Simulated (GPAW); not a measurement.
## NdSb: band structure with mBEEF

NdSb:

```xyz
2
Lattice="4.4816 0.0000 0.0000 2.2408 3.8812 0.0000 2.2408 1.2937 3.6592" Properties=species:S:1:pos:R:3 pbc="T T T"
Nd    0.0000    0.0000    0.0000
Sb    4.4816    2.5875    1.8296
```

* Program: GPAW 26.7.0
* Task: band structure
* Functional: mBEEF
* Potentials or basis: GPAW PAW data sets (gpaw-data 1.2.1)
* Cutoff: 800 eV
* Basis: pw
* k mesh: 5 × 5 × 5
* Occupations: fermi-dirac, width 0.05 eV
* Spin: collinear spin, ferromagnetic start, spin-orbit coupling
* Starting moments: [3.0, 0.0] μB
* Maxiter: 150
* Band path: GXWKGLUWLK,UX
* Band points: 60
* spin axis theta (degrees): 90
* spin axis phi (degrees): 45
* Soc after scf: second variation without the xc potential

- Pressure: 1.8 GPa
- Band gap along the path: none (metal or under the smearing width)
- Net moment: 3.16 μB per cell
- Site moments: Nd +3.20; Sb -0.14 μB

Levels at the corners of the path, in eV from the Fermi level:
```csv
point,band 27,band 28,band 29,band 30,band 31,band 32
Γ,0.19,0.26,0.49,0.81,1.78,1.81
X,-0.15,-0.10,0.04,0.09,0.18,0.23
W,-0.21,-0.17,-0.08,0.02,0.07,0.14
K,-0.19,-0.15,-0.08,0.00,0.06,0.20
Γ,0.19,0.26,0.49,0.81,1.78,1.81
L,-0.22,-0.17,-0.07,-0.02,0.06,0.12
U,-0.23,-0.17,-0.03,0.04,0.09,0.13
W,-0.21,-0.17,-0.08,0.02,0.07,0.14
L,-0.22,-0.17,-0.07,-0.02,0.06,0.12
K,-0.19,-0.15,-0.08,0.00,0.06,0.20
U,-0.23,-0.17,-0.03,0.04,0.09,0.13
X,-0.15,-0.10,0.04,0.09,0.18,0.23
```

Run time: 6.1 min on 1 thread of Intel(R) Xeon(R) 6975P-C (Granite Rapids), with other jobs on the host, peak memory 1.5 GiB.

Caveat: one-centre terms of the f shell are cut off; the magnetic or orbital state may not be the lowest; spin-orbit coupling was added after a scalar SCF, so levels and gaps hold it while energy, forces, pressure and moments don't; this program's spin-orbit splittings come out too wide for heavy elements; the PAW data sets were made with another functional, which shifts forces and pressure a little; without U or exact exchange the f levels are misplaced, which can close gaps and shift moments and volumes. The state reached can hang on the start; a lower one may exist.
